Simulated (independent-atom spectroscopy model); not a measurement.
## Cs₂LiGaF₆: microprobe k-ratios

Material: Cs₂LiGaF₆, density 4.407 g/cm³ (from a cell in the Crystallography Open Database). Simulated microprobe data: single-scattering Monte Carlo (8000 tracks, Dirac elastic cross sections, Joy-Luo stopping), k-ratios against notional pure-element standards, absorption on the way out, no fluorescence or Coster-Kronig feeding. H to Be give no line. Absorption of lines under 1 keV comes from tables that are poor there, so their k-ratios are uncertain by tens of per cent; lines near an edge of the matrix are ill-defined too.

Beam 25 keV at normal incidence, take-off angle 52.5°.

```csv
line,mass share (%),k-ratio,k / mass fraction,escaping fraction,mean depth (nm)
Cs Lα,58.2,0.543,0.93,0.88,870
Ga Kα,15.3,0.146,0.96,0.95,730
F Kα,25.0,0.0604,0.24,0.12,1000
```

Run: 1.2 s of CPU time on 1 thread of Intel(R) Xeon(R) Processor @ 2.60GHz (shared host), peak memory 0.87 GiB. The time includes the standards where they had not yet been cached.
